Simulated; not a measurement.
As: levels along high-symmetry lines

```
As
1.0
     1.87975    1.08527    3.48577
    -1.87975    1.08527    3.48577
     0.00000   -2.17055    3.48577
As
2
Direct
  0.22754 0.22754 0.22754
  0.77246 0.77246 0.77246
```

Atoms are numbered in the order listed.

The structure is an experimental refinement, used without relaxation.

Level of theory: DFT, r2SCAN, all-electron LAPW, scalar-relativistic.

Sampling and basis: a Γ-centred 11×11×11 k mesh, Fermi–Dirac smearing of 0.03 eV, basis error target 0.25 meV/atom, no spin polarisation.

Points in fractions of the reciprocal vectors of this cell: Γ (0, 0, 0), T (0.5, 0.5, 0.5), H2 (0.769, 0.231, 0.5), H0 (0.5, -0.231, 0.231), L (0.5, 0, 0), S0 (0.366, -0.366, 0), S2 (0.634, 0, 0.366), F (0.5, 0, 0.5). The path joins them by straight lines in the order Γ–T–H2–H0–L–Γ–S0–S2–F; legs that retrace an earlier one aren't tabulated. Energies are in eV from the Fermi level.

**Question.** Is there a gap?

**Answer.** None at this level of theory (metallic, semimetallic, or a small gap that the functional closes).

**Question.** List the levels between -20 and 5 eV at the symmetry points.

**Answer.** 
Γ: -15.98, -6.06, -2.92, -2.41 (×2), 1.72, 2.89 (×2)
T: -14.55, -10.75, -2.09 (×2), -0.54, 0.50 (×2), 1.73
H2: -12.45, -11.27, -6.40, -5.93, -1.66, 1.13
H0: -12.45, -11.27, -6.40, -5.93, -1.66, 1.13
L: -13.07, -11.84, -3.19, -3.14, -0.60, -0.32, 0.23, 1.12
S0: -12.30, -11.50, -6.69, -4.03, -3.90, 3.27, 3.34
S2: -12.30, -11.50, -6.69, -4.03, -3.90, 3.27, 3.34
F: -13.03, -10.27, -6.53, -4.72, -4.62, 1.55

The run behind this (2 atoms in its input) took 53 s on one thread (processor not recorded). The program was a development build.
